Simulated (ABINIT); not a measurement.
## CuO (Tenorite) in ABINIT: convergence with nband

CuO (Tenorite):

```
Cu O
1.0
     2.34465   -1.71340    0.00000
     2.34465    1.71340    0.00000
    -0.86055    0.00000    5.05944
Cu O
2 2
Direct
  0.50570 0.99000 0.49524
  0.01154 0.50101 0.99728
  0.40012 0.57752 0.76099
  0.57635 0.41408 0.25814
```

The cell isn't the ideal one: atoms moved at random, drawn with an rms of 0.05 Å.

```yaml
Program: ABINIT 10.8.3 (patched build)
Task: single point
Functional: PBE
Potentials_or_basis: JTH PAW PBE v2.0
Cutoff: 707 eV
k_mesh: 8 × 8 × 4
Occupations: gaussian, width 0.1 eV
Spin: no spin polarisation
```

These are the settings of the first run; the series varies nband, with any setting tied to it.

Hardware: 4 MPI ranks on Arm Neoverse V1, on a shared host.

| nband | energy less the tightest run, at zero smearing (meV/atom) | SCF cycles | CPU time (s) |
| --- | --- | --- | --- |
| 26 | 0.00 | 27 | 450 |
| 27 | 0.00 | 38 | 640 |
| 28 | 0.00 | 24 | 430 |
| 30 | 0.00 | 22 | 430 |
| 34 | 0.00 | 20 | 440 |
| 40 | 0.00 | 19 | 490 |

Against the tightest run, the energy stays within 1 meV/atom from 26 on. The tightest run that finished is the yardstick and may itself not be fully converged.

Caveat, for the tightest run too: the run has no spin polarisation.
